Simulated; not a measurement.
**Mg2Zn: energy from the work of forces and stress**

```xyz
6
Lattice="3.0926 0.0000 0.0000 -1.5463 2.6783 0.0000 0.0000 0.0000 14.5825" Properties=species:S:1:pos:R:3 pbc="T T T"
Mg    0.0000    0.0000    7.2912
Mg    1.5463    0.8928    4.6196
Mg    1.5463    0.8928    0.0000
Mg    1.5463    0.8928    9.9629
Zn    0.0000    0.0000    2.3130
Zn    0.0000    0.0000   12.2695
```

Computed with DFT PBE, scalar-relativistic, plane waves, PAW.

Settings: cutoff 420 eV, Γ-centred mesh 15×15×4 on the computed 6-atom cell, Gaussian smearing of 0.10 eV; no spin polarisation.

At the start the stress (GPa, compression positive, xx yy zz yz xz xy) is 0.89 0.89 -2.30 0.00 0.00 0.00 and the forces (eV/Å) are Mg1 (0.00, 0.00, 0.00); Mg2 (0.00, 0.00, -0.06); Mg3 (0.00, 0.00, 0.00); Mg4 (0.00, 0.00, 0.06); Zn5 (0.00, 0.00, -0.02); Zn6 (0.00, 0.00, 0.02). Each variant moves atoms by u and then strains the cell by ε, so an atom ends at (r + u)(1 + ε); shears are tensor components, each standing twice in ε. The starting volume is 120.78 Å³.

Variant 1: strain (xx yy zz yz xz xy, %) 0.24 0.24 -5.76 0.00 0.00 0.00, moves (Å) Mg2 (0.000, 0.000, -0.386); Mg4 (0.000, 0.000, 0.386); Zn5 (0.000, 0.000, 0.196); Zn6 (0.000, 0.000, -0.196). There the stress is 7.46 7.46 9.07 0.00 0.00 0.00 GPa and the forces (eV/Å) are Mg1 (0.00, 0.00, 0.00); Mg2 (0.00, 0.00, 2.81); Mg3 (0.00, 0.00, 0.00); Mg4 (0.00, 0.00, -2.81); Zn5 (0.00, 0.00, -2.78); Zn6 (0.00, 0.00, 2.78).

Variant 2: strain (xx yy zz yz xz xy, %) -0.47 -0.47 2.53 0.00 0.00 0.00, moves (Å) Mg2 (0.000, 0.000, -0.121); Mg4 (0.000, 0.000, 0.121); Zn5 (0.000, 0.000, -0.416); Zn6 (0.000, 0.000, 0.416). There the stress is 1.99 1.99 0.82 0.00 0.00 0.00 GPa and the forces (eV/Å) are Mg1 (0.00, 0.00, 0.00); Mg2 (0.00, 0.00, -0.20); Mg3 (0.00, 0.00, 0.00); Mg4 (0.00, 0.00, 0.20); Zn5 (0.00, 0.00, 1.43); Zn6 (0.00, 0.00, -1.43).

Variant 3: strain (xx yy zz yz xz xy, %) -2.16 -2.16 0.84 0.00 0.00 0.00, moves (Å) Mg2 (0.000, 0.000, -0.013); Mg4 (0.000, 0.000, 0.013); Zn5 (0.000, 0.000, 0.103); Zn6 (0.000, 0.000, -0.103). There the stress is 3.01 3.01 -0.92 0.00 0.00 0.00 GPa and the forces (eV/Å) are Mg1 (0.00, 0.00, 0.00); Mg2 (0.00, 0.00, 0.23); Mg3 (0.00, 0.00, 0.00); Mg4 (0.00, 0.00, -0.23); Zn5 (0.00, 0.00, -0.42); Zn6 (0.00, 0.00, 0.42).

Variant 4: strain (xx yy zz yz xz xy, %) -0.13 -0.13 -9.13 0.00 0.00 0.00, moves (Å) Mg2 (0.000, 0.000, -0.237); Mg4 (0.000, 0.000, 0.237); Zn5 (0.000, 0.000, 0.107); Zn6 (0.000, 0.000, -0.107). There the stress is 6.48 6.48 10.23 0.00 0.00 0.00 GPa and the forces (eV/Å) are Mg1 (0.00, 0.00, 0.00); Mg2 (0.00, 0.00, 1.68); Mg3 (0.00, 0.00, 0.00); Mg4 (0.00, 0.00, -1.68); Zn5 (0.00, 0.00, -1.54); Zn6 (0.00, 0.00, 1.54).

Estimate each change of free energy from forces and stresses by the trapezoid rule along the path (r + tu)(1 + tε), t from 0 to 1, and compare with the computed change.

The derivative of the energy along the path is −F·u(1 + tε) for the atoms and −V σ(1 + tε)⁻¹ : ε for the cell, with F, σ and V taken at t (σ positive in compression; 1 eV/Å³ = 160.2 GPa). Averaging t = 0 and t = 1 gives, in meV per atom:
```tsv
variant	work on atoms	work on cell	sum	computed
1	253.1	22.3	275.5	227.6
2	94.8	4.1	98.9	91.8
3	8.0	12.1	20.1	19.7
4	83.3	46.4	129.7	110.3
```

The rule is exact for a quadratic energy surface and overshoots a term ct³ by c/2, so the difference between the last two columns measures the net anharmonic part along the path (terms of opposite sign can cancel, and the finite basis adds a little): 2 to 21 % here. The largest difference belongs to a path far outside the harmonic range.

Run times: 5 timed runs behind this (PBE single point; inputs of 6 atoms) took 53 to 92 s of wall time each (median 72 s), on one thread (processor not recorded). The program was a development build.
